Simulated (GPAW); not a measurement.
# GaN (F-43m) in GPAW: notebook

One crystal, GaN, is run at these levels: PBE, M06-L; tasks: equation of state, band structure, dielectric tensor.

All numbers are computed with GPAW 26.7.0; they aren't measurements. Logs are shortened: lines on timing, memory, paths and dates and some standing lists are left out, and cuts for length are marked. The log counts tension as positive stress, the text compression.

**What was measured.**

From a printed reference work, textbook, for a bulk crystal of GaN at 0 K: band gap 3.299 eV (direct).

How close the calculation comes is told below.

## (1) The structure

The structure is cubic, space group F-43m (No. 216). The conventional cell has a = 4.507 Å, b = 4.507 Å, c = 4.507 Å, α = 90.00°, β = 90.00°, γ = 90.00°. Ga (site symmetry -43m) has 4 N at 1.95 Å as nearest neighbours. Around N (site symmetry -43m) lie 4 Ga at 1.95 Å.

The cell is a database's computed one.

## (2) Equation of state, PBE

Contents of run.py:

```python
from ase.eos import EquationOfState
from ase.io import Trajectory
from ase.spacegroup import crystal
from ase.units import GPa
from gpaw import GPAW

# Ga 4a
# N 4d
atoms = crystal(['Ga', 'N'],
                basis=[[0.0, 0.0, 0.0],
                       [0.25, 0.25, 0.75]],
                spacegroup=216, setting=1,  # F-43m
                cellpar=[4.50700122, 4.50700122, 4.50700122, 90.0, 90.0, 90.0],
                primitive_cell=True)

traj = Trajectory('eos.traj', 'w')
volumes, energies = [], []
for x in [0.94, 0.96, 0.98, 1.0, 1.02, 1.04, 1.06]:
    a = atoms.copy()
    a.set_cell(atoms.cell * x**(1 / 3), scale_atoms=True)
    calc = GPAW(mode='fd',
                h=0.16,
                xc='PBE',
                kpts={'size': (10, 10, 10), 'gamma': True},
                occupations={'name': 'fermi-dirac', 'width': 0.05},
                nbands=11,
                convergence={'density': 1e-05, 'energy': 1e-05},
                maxiter=150,
                txt=f'eos-{x:.2f}.txt')
    a.calc = calc
    energies.append(a.get_potential_energy(force_consistent=True))
    volumes.append(a.get_volume())
    calc.write(f'eos-{x:.2f}.gpw')
    traj.write(a)
    print(f'{x:.2f} {volumes[-1]:10.4f} A^3 {energies[-1]:14.6f} eV', flush=True)

v0, e0, B = EquationOfState(volumes, energies, eos='birchmurnaghan').fit()
print(f'V0 = {v0:.4f} A^3, E0 = {e0:.6f} eV, B0 = {B / GPa:.2f} GPa')
```

Potentials or basis: GPAW PAW data sets (gpaw-data 1.2.1), fd.

Launch:

```sh
OMP_NUM_THREADS=1 python run.py
```

The log of the run:

```text
__  _  _
 | _ |_)|_||  |
 |__||  | ||/\| - 26.7.0

Input parameters:
  mode=FD(),
  convergence={'density': 1e-05, 'energy': 1e-05},
  h=0.16,
  kpts=MonkhorstPack(size=(10, 10, 10), gamma=True),
  maxiter=150,
  nbands=11,
  occupations=Occupations(name='fermi-dirac', width=0.05),
  xc=XC(name='PBE')

Diagonalizing LCAO Hamiltonian
Converting LCAO to fd mode

                 N

       Ga

Atoms  # Å, Bohr magnetons
|   | symbol |        x |        y |        z |    initial magnetic moments |
|---|--------|----------|----------|----------|-----------------------------|
| 0 |     Ga | 0.000000 | 0.000000 | 0.000000 | ( 0.0000,  0.0000,  0.0000) |
| 1 |      N | 3.311247 | 3.311247 | 3.311247 | ( 0.0000,  0.0000,  0.0000) |

Unit cell  # Å
| periodic |        x |        y |        z |  lengths |    angles |
|----------|----------|----------|----------|----------|-----------|
|      yes | 0.000000 | 2.207498 | 2.207498 | 3.121873 | 60.000000 |
|      yes | 2.207498 | 0.000000 | 2.207498 | 3.121873 | 60.000000 |
|      yes | 2.207498 | 2.207498 | 0.000000 | 3.121873 | 60.000000 |

Number of symmetries: 24
Symmetry operations  # r_c * U_cc + t_c -> r_c
|    | kind |            matrix            |
|----|------|------------------------------|
|  0 |  E   |  1, 0, 0,  0, 1, 0,  0, 0, 1 |
|  1 |  σ   |  1, 0, 0,  0, 0, 1,  0, 1, 0 |
|  2 |  σ   |  1, 0,-1,  0, 1,-1,  0, 0,-1 |
|  3 |  C3  |  1, 0,-1,  0, 0,-1,  0, 1,-1 |
|  4 |  C3  |  1,-1, 0,  0,-1, 1,  0,-1, 0 |
|  5 |  σ   |  1,-1, 0,  0,-1, 0,  0,-1, 1 |
|  6 |  σ   |  0, 1, 0,  1, 0, 0,  0, 0, 1 |
|  7 |  C3  |  0, 1, 0,  0, 0, 1,  1, 0, 0 |
|  8 |  C2  |  0, 1,-1,  1, 0,-1,  0, 0,-1 |
|  9 |  S4  |  0, 1,-1,  0, 0,-1,  1, 0,-1 |
| 10 |  C3  |  0, 0, 1,  1, 0, 0,  0, 1, 0 |
| 11 |  σ   |  0, 0, 1,  0, 1, 0,  1, 0, 0 |
| 12 |  S4  |  0, 0,-1,  1, 0,-1,  0, 1,-1 |
| 13 |  C3  |  0, 0,-1,  0, 1,-1,  1, 0,-1 |
| 14 |  S4  |  0,-1, 1,  1,-1, 0,  0,-1, 0 |
| 15 |  C2  |  0,-1, 1,  0,-1, 0,  1,-1, 0 |
| 16 |  C3  |  0,-1, 0,  1,-1, 0,  0,-1, 1 |
| 17 |  S4  |  0,-1, 0,  0,-1, 1,  1,-1, 0 |
| 18 |  S4  | -1, 1, 0, -1, 0, 1, -1, 0, 0 |
| 19 |  C3  | -1, 1, 0, -1, 0, 0, -1, 0, 1 |
| 20 |  C3  | -1, 0, 1, -1, 1, 0, -1, 0, 0 |
| 21 |  S4  | -1, 0, 1, -1, 0, 0, -1, 1, 0 |
| 22 |  σ   | -1, 0, 0, -1, 1, 0, -1, 0, 1 |
| 23 |  C2  | -1, 0, 0, -1, 0, 1, -1, 1, 0 |

BZ-sampling:
  Number of BZ points: 1000
  Number of IBZ points: 47

  Monkhorst-Pack size: [10, 10, 10]
  Monkhorst-Pack shift: [0.05, 0.05, 0.05]

K-points  # in reciprocal-cell coordinates
|     |                                coordinates |     weight |
|-----|--------------------------------------------|------------|
|   0 | (  0.00000000,   0.00000000,   0.00000000) | 0.00100000 |
|   1 | (  0.10000000,   0.10000000,   0.00000000) | 0.00600000 |
|   2 | (  0.10000000,   0.10000000,   0.10000000) | 0.00800000 |
|   3 | (  0.20000000,   0.10000000,   0.10000000) | 0.01200000 |
|   4 | (  0.20000000,   0.20000000,   0.00000000) | 0.00600000 |
|   5 | (  0.20000000,   0.20000000,   0.10000000) | 0.02400000 |
|   6 | (  0.20000000,   0.20000000,   0.20000000) | 0.00800000 |
|   7 | (  0.30000000,   0.20000000,   0.10000000) | 0.02400000 |
|   8 | (  0.30000000,   0.20000000,   0.20000000) | 0.02400000 |
|   9 | (  0.30000000,   0.30000000,   0.00000000) | 0.00600000 |
| ... |                                            |            |
|  46 | (  0.50000000,   0.50000000,   0.50000000) | 0.00400000 |

Uniform wave function grid shape: (np.int64(16), np.int64(16), np.int64(16))
Spin-components: 1 (collinear spins)
Bands:           11
Projectors:      10
Spin-degeneracy: 2
Datatype:        complex128

Parallelization:
  kpt:    1
  domain: 1
  band:   1

Density:
  Valence electrons: 8.0
  Components: 1
  Grid points: [16 16 16]
  Charge: 0.0  # |e|

Potential:
  Grid points: [16 16 16]

species:
  Ga:
    name:    Gallium
    Z:       31.0
    valence: 3
    core:    28
    charge:  0.0  # [|e|]
    compensation charges:
      type: gauss
      rc: 0.37  # [Å]
      lmax: 2
    cutoffs:
      filter: 2.06  # [Å]
      core: 4.17  # [Å]
    projectors
    | kind |    occ | energy [eV] | rcut [Å] |
    |------|--------|-------------|----------|
    |   4s |  2.000 |      -8.945 |    1.164 |
    |   4p |  1.000 |      -2.580 |    1.164 |
    |    s |        |      18.266 |    1.164 |
    |    p |        |      24.631 |    1.164 |
    |    d |        |       0.000 |    1.164 |

    Using partial waves for Ga as LCAO basis

  N:
    name:    Nitrogen
    Z:       7.0
    valence: 5
    core:    2
    charge:  0.0  # [|e|]
    compensation charges:
      type: gauss
      rc: 0.18  # [Å]
      lmax: 2
    cutoffs:
      filter: 1.11  # [Å]
      core: 0.96  # [Å]
    projectors
    | kind |    occ | energy [eV] | rcut [Å] |
    |------|--------|-------------|----------|
    |   2s |  2.000 |     -18.583 |    0.603 |
    |   2p |  3.000 |      -7.089 |    0.529 |
    |    s |        |       8.629 |    0.603 |
    |    p |        |      20.123 |    0.529 |
    |    d |        |       0.000 |    0.577 |

    Using partial waves for N as LCAO basis

Reference energy: -54366.393033  # eV

eigensolver:
  PPCG
  Converge bands: occupied
  niter=2

density mixing:
  MSR1-Mixer
  Pratt-step length: 0.05
  Maximum mixing coefficient: 0.75
  Old densities: 10
  SVD Regularization: 0.005
  Good broyden scale: 1.0
  Trust region scale: 1.0
  Backstep threshold: 4.0
  History deletion threshold: 6.0
  Fourier metric: weight=20.0, sigma=0.015

occupation numbers:
  Fermi-Dirac:
    width: 0.0500  # eV

FastPoissonSolver using
    Stencil: 12*3+1=37 point O(h^6) finite-difference Laplacian
    FFT axes: [np.int64(0), np.int64(1), np.int64(2)]
    FST axes: []

xc functional:
  name: PBE with 2 nearest neighbor stencil
interpolation: tri-quintic # 5. degree polynomial

convergence criteria:
- Maximum integral of absolute [dens]ity change: 1e-05 electrons / valence electron
- Maximum [total energy] change in last 3 cyles: 1e-05 eV / valence electron
- Maximum integral of absolute [eigenst]ate change: 4e-08 eV^2 / valence electron
maximum number of iterations: 150

SCF iterations
|iter     | |      energy | eigst |  dens |
|---------|-|-------------|-------|-------|
|iter:   1| |  -13.917237 | +0.47 |       |
|iter:   2| |  -13.404183 | -0.98 | -0.56 |
|iter:   3| |  -11.945522 | -0.21 | -0.61 |
|iter:   4| |  -11.948173 | -1.88 | -1.31 |
|iter:   5| |  -11.950450 | -2.52 | -1.58 |
|iter:   6| |  -11.950493 | -4.17 | -2.79 |
|iter:   7| |  -11.950507c| -5.24 | -3.23 |
|iter:   8| |  -11.950507c| -6.53 | -4.14 |
|iter:   9| |  -11.950507c| -7.73c| -4.82 |
|iter:  10| |  -11.950507c| -8.20c| -5.51c|

Converged in 10 steps
Energy contributions relative to reference atoms: (reference = -54366.393033)

Energy contributions:
  Kinetic:          46.047540
  Coulomb:         -40.536173
  Zero:              0.588848
  External:          0.000000
  Xc:              -18.050721
  Entropy:          -0.000000
  Spinorbit:         0.000000
  ----------------------------
  Free energy:     -11.950507
  Extrapolated:    -11.950507

dipole moment: (-9.862665, -9.862665, -9.862665)  # |e|*Ang

Fermi level: 8.492
Eigenvalues  # (at kpt = [0.000, 0.000, 0.000])
| band index |      eig [eV] | occ [0-2] |
|------------|---------------|-----------|
|          0 |        -9.221 |     2.000 |
|          1 |         7.141 |     2.000 |
|          2 |         7.141 |     2.000 |
|          3 |         7.152 |     2.000 |
|          4 |         9.428 |     0.000 |
|          5 |        17.979 |     0.000 |
|          6 |        17.979 |     0.000 |
|          7 |        17.979 |     0.000 |
|          8 |        25.695 |     0.000 |
|          9 |        26.017 |     0.000 |
|         10 |        26.023 |     0.000 |

Gap: 2.276 eV
Transition (v -> c):
  (s=0, k=0, n=3, [0.00, 0.00, 0.00]) -> (s=0, k=0, n=4, [0.00, 0.00, 0.00])
No difference between direct/indirect transitions
# Writing to eos-0.94.gpw (mode='')
```

Wall time 96 s (1 thread of Arm Neoverse V2, shared host); peak memory 0.47 GiB.

What came out:

- Equilibrium volume: 12.15 Å³/atom (rough: see the caveat)
- Bulk modulus: 197 GPa (rough)

Energy against volume, from the lowest point:
```csv
volume (Å³/atom),energy (meV/atom)
10.757,120.77
10.986,81.59
11.215,50.93
11.444,28.09
11.673,12.49
11.902,3.39
12.131,0.00
```

Caveat: the data sets keep Ga 3d, Li 1s and Be 1s frozen, and some such compounds lay over 1.5 % in volume off other programs; the real-space grid adds noise to forces; the minimum lies near or beyond the end of the volumes run.

## (3) Band structure, PBE

Contents of run.py:

```python
from ase.dft.bandgap import bandgap
from ase.io import read, write
from gpaw import GPAW

atoms = read('GaN.cif')

calc = GPAW(mode='fd',
            h=0.16,
            xc='PBE',
            kpts={'size': (10, 10, 10), 'gamma': True},
            occupations={'name': 'fermi-dirac', 'width': 0.05},
            nbands=11,
            convergence={'density': 1e-05, 'energy': 1e-05},
            maxiter=150,
            txt='gpaw.txt')
atoms.calc = calc
energy = atoms.get_potential_energy()
forces = atoms.get_forces()
calc.write('gs.gpw')
write('result.traj', atoms)
print(f'Energy: {energy:.6f} eV')
print('Forces (eV/A):')
print(forces.round(4))
print('Fermi level:', round(calc.get_fermi_level(), 4), 'eV')
print(f'Gap: {bandgap(calc)[0]:.4f} eV, direct: {bandgap(calc, direct=True)[0]:.4f} eV')

path = atoms.cell.bandpath('GXWKGLUWLK,UX', npoints=60, eps=1e-4)
bs_calc = calc.fixed_density(kpts=path, symmetry='off', nbands=19,
                             convergence={'bands': 'CBM+6.0', 'eigenstates': 1e-6}, txt='bands.txt')
bs = bs_calc.band_structure()
bs.write('bs.json')
print(f'Gap on the path: {bandgap(bs_calc)[0]:.4f} eV')
```

Contents of GaN.cif:

```cif
data_GaN
_cell_length_a 3.18693112
_cell_length_b 3.18693112
_cell_length_c 3.18693112
_cell_angle_alpha 60.00000000
_cell_angle_beta 60.00000000
_cell_angle_gamma 60.00000000
_space_group_name_H-M_alt 'P1'
_space_group_name_Hall 'P 1'
_space_group_IT_number 1
loop_
_space_group_symop_operation_xyz
'x,y,z'
loop_
_atom_site_label
_atom_site_type_symbol
_atom_site_symmetry_multiplicity
_atom_site_Wyckoff_symbol
_atom_site_fract_x
_atom_site_fract_y
_atom_site_fract_z
_atom_site_occupancy
Ga1 Ga 1 a 0.0000000000 0.0000000000 0.0000000000 1
N1 N 1 a 0.2500000000 0.2500000000 0.2500000000 1
```

Potentials or basis: GPAW PAW data sets (gpaw-data 1.2.1), fd.

Launch:

```sh
OMP_NUM_THREADS=1 python run.py
```

Wall time 38 s (1 thread of Arm Neoverse V2, shared host); peak memory 0.34 GiB.

It converged, with:

| Item | Value |
| --- | --- |
| Free energy | -12.1359 eV |
| Band gap on the k mesh | 1.86 eV, direct |
| Band gap along the path | 1.86 eV, direct |

Levels at the corners of the path, in eV from the valence-band top:
| point | band 1 | band 2 | band 3 | band 4 | band 5 | band 6 |
| --- | --- | --- | --- | --- | --- | --- |
| Γ | -15.83 | -0.01 | -0.01 | 0.00 | 1.86 | 10.41 |
| X | -12.80 | -6.17 | -2.65 | -2.65 | 3.40 | 6.76 |
| W | -12.70 | -5.62 | -3.75 | -3.57 | 6.30 | 8.50 |
| K | -12.80 | -5.82 | -4.25 | -2.14 | 5.07 | 7.97 |
| Γ | -15.83 | -0.01 | -0.01 | 0.00 | 1.86 | 10.41 |
| L | -13.54 | -6.97 | -0.96 | -0.96 | 4.76 | 8.81 |
| U | -12.80 | -5.82 | -4.25 | -2.14 | 5.07 | 7.97 |
| W | -12.70 | -5.62 | -3.75 | -3.57 | 6.30 | 8.50 |
| L | -13.54 | -6.97 | -0.96 | -0.96 | 4.76 | 8.81 |
| K | -12.80 | -5.82 | -4.25 | -2.14 | 5.07 | 7.97 |
| U | -12.80 | -5.82 | -4.25 | -2.14 | 5.07 | 7.97 |
| X | -12.80 | -6.17 | -2.65 | -2.65 | 3.40 | 6.76 |

Caveat: the real-space grid adds noise to forces.

(Part 1 of 2 ends here.)
